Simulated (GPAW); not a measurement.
Runs of GPAW 26.7.0 on ScS. Symmetry: Fm-3m, No. 225, cubic system. The conventional cell has a = 5.166 Å, b = 5.166 Å, c = 5.166 Å, α = 90.00°, β = 90.00°, γ = 90.00°. Sc (site symmetry m-3m) has 6 S at 2.58 Å as nearest neighbours. S (site symmetry m-3m) has 6 Sc at 2.58 Å as nearest neighbours. 

```csv
task,level,potentials or basis,cell,optimizer,fmax,max steps,convergence,band path,gap on the mesh (eV),pressure (GPa),relaxed volume (Å³/atom)
relaxation of cell and atoms,PBEsol+D4,"PAW data sets generated in the run's folder for this functional, pw",relaxed,BFGS,0.02 eV/Å,100,density=1e-05 forces=0.0001,-,none,0.1,16.70
relaxation of cell and atoms,PBEsol+D3(BJ),"PAW data sets generated in the run's folder for this functional, pw",relaxed,LBFGS,0.02 eV/Å,40,density=1e-05 forces=0.0001,-,none,0.0,16.44
band structure,r2SCAN,"GPAW PAW data sets (gpaw-data 1.2.1), pw",as given,-,-,-,-,"GXWKGLUWLK,UX",-,2.9,-
relaxation of cell and atoms,RPBE+D3(BJ),"the program's PAW data sets (release 1.2.1) made for this functional, pw",relaxed,BFGS,0.01 eV/Å,60,density=1e-05 forces=0.0001,-,none,0.0,(a)
```

Alike in all rows: no spin polarisation; k mesh 9 × 9 × 9; cutoff (eV) 600; smearing fermi-dirac 0.05 eV.

Question: Estimate the missing entries.

Answer: (a) 14.55.

Caveats: the real-space grid changes only in steps as the cell moves (some runs); pairwise dispersion overbinds metals, which lowers pressure and volume (some runs); the PAW data sets were made with another functional, which shifts forces and pressure a little (some runs); the volume moved by over 15 % at a fixed basis, so the end points are rough (some runs); the volume moved by -16 % from the deposited cell, more than functionals usually miss (some runs).

A gap of «none» marks a metal or a gap under the smearing width.

Runs at the PBE level aren't shown here.

Wall times with 2 atoms in the input: RPBE+D3(BJ) cell relaxation, 51 s; PBEsol+D3(BJ) cell relaxation, 52 s; PBEsol+D4 cell relaxation, 79 s; r2SCAN band structure, 2.5 min. They ran on one thread of Arm Neoverse V2. This isn't a like-for-like benchmark. The hosts were shared with other jobs, which can slow a run.
